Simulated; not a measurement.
Does relaxation matter for the field gradients of BaZnCO3F2?

Start: a measured structure from the Crystallography Open Database (COD), taken as it stands.

```cif
data_BaZnCO3F2
_symmetry_space_group_name_H-M 'P6_3/m'
_symmetry_Int_Tables_number 176
_cell_length_a 4.8523
_cell_length_b 4.8523
_cell_length_c 9.8540
_cell_angle_alpha 90.000
_cell_angle_beta 90.000
_cell_angle_gamma 120.000
loop_
_atom_site_label
_atom_site_type_symbol
_atom_site_symmetry_multiplicity
_atom_site_Wyckoff_symbol
_atom_site_fract_x
_atom_site_fract_y
_atom_site_fract_z
Ba Ba 2 b 0.0000 0.0000 0.0000
Zn Zn 2 c 0.3333 0.6667 0.2500
C C 2 d 0.6667 0.3333 0.2500
O O 6 h 0.3759 0.2711 0.2500
F F 4 f 0.3333 0.6667 0.0472
```

One atom of each set is listed.

Computed with an electronic-structure code: DFT, PBE, plane waves and PAW, scalar-relativistic, 420 eV cutoff, Γ-centred 5×5×3 k-points, Fermi–Dirac smearing 0.02 eV.

The largest force at the start is 0.25 eV/Å. Relaxing the ions at fixed cell moves them by 0.032 Å at most (atom 15, F) and 0.016 Å rms. End positions:

Ba (0.0000, 0.0000, 0.0000)
Zn (0.3333, 0.6667, 0.2500)
C (0.6667, 0.3333, 0.2500)
O (0.3753, 0.2711, 0.2500)
F (0.3333, 0.6667, 0.0440)

```tsv
site	moved (Å)	first shell before	first shell after	V_zz before (10²¹ V/m²)	η before
Ba	0.000	6 F at 2.84 Å, 6 O at 2.95 Å	6 F at 2.83 Å, 6 O at 2.95 Å	3.40	0.00
Zn	0.000	2 F at 2.00 Å, 3 O at 2.03 Å	3 O at 2.03 Å, 2 F at 2.03 Å	-2.94	0.00
C	0.000	3 O at 1.29 Å	3 O at 1.29 Å	2.52	0.00
O	0.003	1 C at 1.29 Å, 1 Zn at 2.03 Å, angle 113°	1 C at 1.29 Å, 1 Zn at 2.03 Å, angle 113°	11.23	0.57
F	0.032	1 Zn at 2.00 Å	1 Zn at 2.03 Å	4.98	0.00
```

Q: What are V_zz and η after the relaxation?

A: 

```tsv
site	V_zz after	η after	change of V_zz
Ba	4.07	0.00	+0.67
Zn	-1.96	0.00	+0.98
C	2.51	0.00	-0.01
O	11.31	0.54	+0.08
F	4.97	0.00	-0.01
```

The largest change of V_zz is on Zn, from -2.94 to -1.96. In per cent, |V_zz| changes by +20 on Ba, -33 on Zn, 0 on C, +1 on O, 0 on F (all sites that start above 0.5).

Without spin–orbit coupling (the program notes it for Ba) the gradients can shift by some per cent, and by up to a factor of two, as the program warns.

Cost: of two timed runs behind this (inputs of 16 atoms), the shorter took 12 s of wall time and the longer 27 s, on one thread of Intel Xeon Platinum 8488C (Sapphire Rapids). Launch command: `dft run input.yaml --threads 1 --pin off --max-ram 2560MiB --backend cpu --events-out ev --progress --plain --runs-dir out`. The hosts were shared, and the program was a development build.
